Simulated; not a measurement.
## K2S with Br replacing S: Gradients around a point defect

Defect: Br replacing S, cell charge +1, 24 atoms; a supercell of K2S (antifluorite type, Fm-3m) built from a computed structure from the Materials Project (it need not be an observed phase), with the ions relaxed around the defect (PBE).

Space group Fm-3m (No. 225); a = 14.8278 Å.

```
site  Wyckoff  site symmetry       x       y       z
  K1      32f            .3m  0.3772  0.3772  0.3772
  K4      32f            .3m  0.8678  0.6322  0.6322
  Br       4a           m-3m  0.0000  0.0000  0.0000
 S18      24d           m.mm  0.2500  0.2500  0.0000
 S24       4b           m-3m  0.5000  0.5000  0.5000
```

One atom of each set is listed; the run and its k-mesh use a cell of 24 atoms with edges of 10.48, 10.48, 10.48 Å.

Level of theory: DFT, PBE, plane waves and PAW, scalar-relativistic, 420 eV cutoff, Γ-centred 2×2×2 k-points, Fermi–Dirac smearing 0.01 eV, cell charge +1.

C_Q = eQV_zz/h, which is 24.18 MHz for Q = 1 b and V_zz = 10²¹ V/m²; η = (V_xx − V_yy)/V_zz.

Moments used: Q(79Br) = 308.7 mb; Q(39K) = 60.30 mb; Q(33S) = -69.40 mb.

(1) What gradients do the nuclei at and around the defect feel?

Answers

(1) The run is not spin-polarised.

| site | atoms alike | distance (Å) | V_zz (10²¹ V/m²) | η | C_Q (MHz) |
| --- | --- | --- | --- | --- | --- |
| Br | 1 | 0.00 | 0.00 | – | 0 |
| K4 | 8 | 3.39 | 2.29 | 0.00 | 3.34 |
| S18 | 6 | 5.24 | -0.100 | 0.05 | 0.168 |
| K1 | 8 | 6.16 | -0.29 | 0.00 | -0.421 |
| S24 | 1 | 7.41 | 0.00 | – | 0 |

In the pure host every site is cubic and has no gradient, so all of these come from the defect and its images.

The impurity has 8 K at 3.39 Å.

The defect repeats with the cell of 24 atoms, so it feels its images. S18, K1 and S24 lie about as near to a second image as to the first, so V_zz and η there (zeros too) aren't those beside a lone defect. The relaxation keeps the site symmetry m-3m of the start, so the impurity can't leave its site; a start off the site could end lower. A uniform background compensates the cell's charge.

Timing: the run behind this (24 atoms in its input) needed 28 s on one thread of Intel Xeon 6975P-C (Granite Rapids). Launch command: `dft run input.yaml --threads 1 --pin off --max-ram 3072MiB --backend cpu --events-out ev --progress --plain --runs-dir out`. The machine was shared, so the time is rough. The program was a development build.
